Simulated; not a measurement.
# TiNi: the effect of functional

Crystal: TiNi.

```
CELL_PARAMETERS angstrom
2.71744 0.00000 0.00000
0.00000 2.71744 0.00000
0.00000 0.00000 3.55737
ATOMIC_POSITIONS crystal
Ni 0.00000 0.00000 0.00000
Ti 0.50000 0.50000 0.50000
```

The cell comes from a database or a generator and needn't be the stable form of this composition.

The cell isn't the ideal one: volume scaled by 0.98.

Alike in all runs:

| Quantity | Value |
| --- | --- |
| Program | unnamed code |
| Task | single point |
| Potentials or basis | all-electron LAPW, scalar-relativistic |
| Basis error allowed | 0.001 eV/atom |
| k mesh | 10 × 10 × 8 |
| Occupations | fermi-dirac, width 0.05 eV |
| Spin | collinear spin, ferromagnetic start |
| Starting moments | [1.0, 1.0] μB |

Task: One run gave: pressure -3.2 GPa; moment 0.00 μB. Which functional did it use?
A. LDA
B. PBEsol
C. r2SCAN

Result: B.

| functional | cutoff | pressure (GPa) | moment (μB) |
| --- | --- | --- | --- |
| LDA | 272 eV (chosen from the basis error) | -9.0 | 0.00 |
| PBEsol | 273 eV (chosen from the basis error) | -3.2 | 0.00 |
| r2SCAN | 273 eV (chosen from the basis error) | 0.5 | 0.50 |

Caveats: the starting moments weren't kept (some runs).

Wall time of the runs with 2 atoms in the input: LDA single point, 24 s; PBEsol single point, 28 s; r2SCAN single point, 45 s. They ran on 2 threads of Arm Neoverse V2. Each time covers all that its run computed. The hosts were shared, so the times are rough. The program was a development build.
